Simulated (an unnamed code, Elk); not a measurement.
SrTe by two all-electron programs

```yaml
crystal:
  lattice:
    - [0.00000, 3.35584, 3.35584]
    - [3.35584, 0.00000, 3.35584]
    - [3.35584, 3.35584, 0.00000]
  atoms:
    - { symbol: Sr, position: [0.00000, 0.00000, 0.00000] }
    - { symbol: Te, position: [0.50000, 0.50000, 0.50000] }
```

Atom numbers follow the list: Sr1, Te2.

The cell is the one relaxed in the Materials Project (mp-1958), not relaxed further here; entries there can be hypothetical.

Spin–orbit coupling is left out, though it moves levels of the heavy atoms by tenths of an eV or more.

Methods: DFT, PBE, all-electron LAPW, scalar-relativistic (unnamed code); DFT, PBE, all-electron APW+lo, Dirac cores, scalar-relativistic bands (Elk 11.2.3 with local patches).

For LAPW: a Γ-centred 7×7×7 k mesh, Fermi–Dirac smearing of 0.01 eV, basis error target 0.5 meV/atom, no spin polarisation. Elk uses a Γ-centred 6×6×6 k mesh, Fermi–Dirac smearing of 0.0272 eV, R·Kmax = 8 on the mean sphere radius, lmax = 10; local orbitals for empty d or f shells were added to the species files.

Levels are in eV from the valence-band top of each run, named by the unnamed code's filling and matched by band index.

Task: Give the gap or its absence and band levels at some symmetry points as each program finds them.

Result: Gap: 1.78 eV, indirect from Γ to X (0.5, 0, 0.5).
| quantity | unnamed code | Elk | difference |
| --- | --- | --- | --- |
| band gap (eV) | 1.776 | 1.781 | +0.005 |
| lowest empty level at Γ (0.000, 0.000, 0.000) | 2.761 | 2.766 | +0.005 |
| third empty level at Γ (0.000, 0.000, 0.000) | 3.317 | 3.321 | +0.004 |
| third level below zero at W (0.500, 0.250, 0.750) | -1.524 | -1.522 | +0.002 |
| highest filled level at W (0.500, 0.250, 0.750) | -1.463 | -1.464 | -0.001 |
| lowest empty level at W (0.500, 0.250, 0.750) | 3.939 | 3.945 | +0.006 |
| third empty level at W (0.500, 0.250, 0.750) | 4.436 | 4.430 | -0.006 |
| third level below zero at U (0.625, 0.250, 0.625) | -1.731 | -1.729 | +0.002 |
| highest filled level at U (0.625, 0.250, 0.625) | -0.919 | -0.920 | -0.001 |
| lowest empty level at U (0.625, 0.250, 0.625) | 2.837 | 2.842 | +0.005 |
| third empty level at U (0.625, 0.250, 0.625) | 5.494 | 5.503 | +0.009 |

Task: How closely do the listed levels (all under 8 eV) agree, and where least?

Result: On average within 4 meV; the largest difference is 9 meV, for the third empty level at U (0.625, 0.250, 0.625). Mesh, smearing or basis can differ between the runs, so the differences give a measure of numerical error and don't rank the programs.

Wall times with 2 atoms in the input: unnamed code, 15 s on one thread (processor not recorded). Time covers all that its run computed. The unnamed code was a development build.
